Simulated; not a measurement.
The system is SiO2.

```
Si O
1.0
    -2.47729    2.47729    3.65567
     2.47729   -2.47729    3.65567
     2.47729    2.47729   -3.65567
Si O
2 4
Direct
  0.75000 0.25000 0.50000
  0.00000 0.00000 0.00000
  0.87500 0.02821 0.65321
  0.77821 0.12500 0.15321
  0.97179 0.62500 0.84679
  0.37500 0.22179 0.34679
```

The cell comes from a database or a generator and needn't be the stable form of this composition.

Base run:

- Program: an electronic-structure code
- Functional: r2SCAN
- Potentials or basis: built-in PAW
- Cutoff: 500 eV (not typed: the program's choice for these potentials)
- k mesh: 8 × 8 × 8
- Occupations: fermi-dirac, width 0.05 eV
- Spin: no spin polarisation

Its results: band gap on the k mesh 6.55 eV, direct; pressure 0.0 GPa; largest force 0.007 eV/Å.

**Question.** After a change of settings the same cell gave: band gap on the k mesh 5.79 eV, direct; pressure 6.7 GPa; largest force 0.483 eV/Å. Which change was it?
A. functional from r2SCAN to LDA; cutoff from 500 eV (not typed: the program's choice for these potentials) to 420 eV (not typed: the program's choice for these potentials)
B. functional from r2SCAN to PBE; cutoff from 500 eV (not typed: the program's choice for these potentials) to 420 eV (not typed: the program's choice for these potentials); k mesh from 8 × 8 × 8 to 3 × 3 × 3
C. functional from r2SCAN to PBE; cutoff from 500 eV (not typed: the program's choice for these potentials) to 250 eV

**Answer.** C.

r2SCAN gives the wider gap, since meta-GGAs in the generalised Kohn-Sham scheme recover part of the derivative discontinuity.

Caveats: the PAW data sets come from PBE, with cores solved anew for the run's functional, which leaves a small shift of forces and pressure (some runs); the pressure holds a Pulay correction of +61.4 GPa for the finite cutoff (some runs); the cutoff lies under the one recommended for these potentials (some runs).

Wall time of the runs with 6 atoms in the input: PBE single point (2 runs), 0.86 to 4.8 s each; LDA band structure, 28 s; r2SCAN band structure, 38 s. They ran on 2 threads of Arm Neoverse V1. Launch command: `dft run input.yaml --threads 2 --pin off --max-ram 5632MiB --backend cpu --events-out ev --progress --plain --runs-dir out`. Each time covers all that its run computed. The hosts were shared with other jobs. The program was a development build.
